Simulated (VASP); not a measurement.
**BaO: band structure with PBE0**

The system is BaO.

```
CELL_PARAMETERS angstrom
0.00000 2.75000 2.75000
2.75000 0.00000 2.75000
2.75000 2.75000 0.00000
ATOMIC_POSITIONS crystal
Ba 0.00000 0.00000 0.00000
O 0.50000 0.50000 0.50000
```

```
Program                            : VASP 6.6.1
Task                               : band structure
Functional                         : PBE0
Potentials or basis                : VASP PAW PBE potentials, release 64 (Ba_sv, O)
Cutoff                             : 520 eV
k mesh                             : 6 × 6 × 6
Occupations                        : gaussian, width 0.02 eV
Spin                               : no spin polarisation
Ladder                             : free
Grid for exact exchange (PRECFOCK) : Fast
Exchange at q = 0                  : truncated
Further INCAR settings             : ALGO = Normal; EDIFF = 1e-06; NBANDS = 15
```

```yaml
Pressure: 3.1 GPa
Band_gap_on_the_k_mesh: 3.90 eV, direct
Band_gap_along_the_path: 3.90 eV, direct
```

Levels at the corners of the path, in eV from the valence-band top:
```csv
point,band 5,band 6,band 7,band 8,band 9,band 10,band 11,band 12
Γ,-10.79,-0.45,-0.45,-0.45,5.67,6.85,6.85,6.85
X,-11.47,-0.22,-0.22,0.00,3.90,8.30,11.38,11.84
X,-11.47,-0.22,-0.22,0.00,3.90,8.30,11.38,11.84
W,-10.88,-1.56,-0.23,-0.23,6.75,6.75,9.23,12.38
W,-10.88,-1.56,-0.23,-0.23,6.75,6.75,9.23,12.38
K,-11.28,-1.06,-0.88,-0.17,5.45,8.87,9.41,11.11
K,-11.28,-1.06,-0.88,-0.17,5.45,8.87,9.41,11.11
Γ,-10.79,-0.45,-0.45,-0.45,5.67,6.85,6.85,6.85
Γ,-10.79,-0.45,-0.45,-0.45,5.67,6.85,6.85,6.85
L,-10.91,-2.22,-1.73,-1.73,7.14,9.59,9.59,10.44
L,-10.91,-2.22,-1.73,-1.73,7.14,9.59,9.59,10.44
U,-11.28,-1.06,-0.88,-0.17,5.45,8.87,9.41,11.11
U,-11.28,-1.06,-0.88,-0.17,5.45,8.87,9.41,11.11
W,-10.88,-1.56,-0.23,-0.23,6.75,6.75,9.23,12.38
W,-10.88,-1.56,-0.23,-0.23,6.75,6.75,9.23,12.38
L,-10.91,-2.22,-1.73,-1.73,7.14,9.59,9.59,10.44
L,-10.91,-2.22,-1.73,-1.73,7.14,9.59,9.59,10.44
K,-11.28,-1.06,-0.88,-0.17,5.45,8.87,9.41,11.11
U,-11.28,-1.06,-0.88,-0.17,5.45,8.87,9.41,11.11
X,-11.47,-0.22,-0.22,0.00,3.90,8.30,11.38,11.84
```

Run time: 23 min on 4 MPI ranks on Intel(R) Xeon(R) Platinum 8375C CPU @ 2.90GHz (Ice Lake) (shared host), peak memory 0.24 GiB a rank.

Caveat: the PAW data sets were made with another functional, which shifts forces and pressure a little; spin-orbit coupling is left out, which moves the levels of the heavy elements.
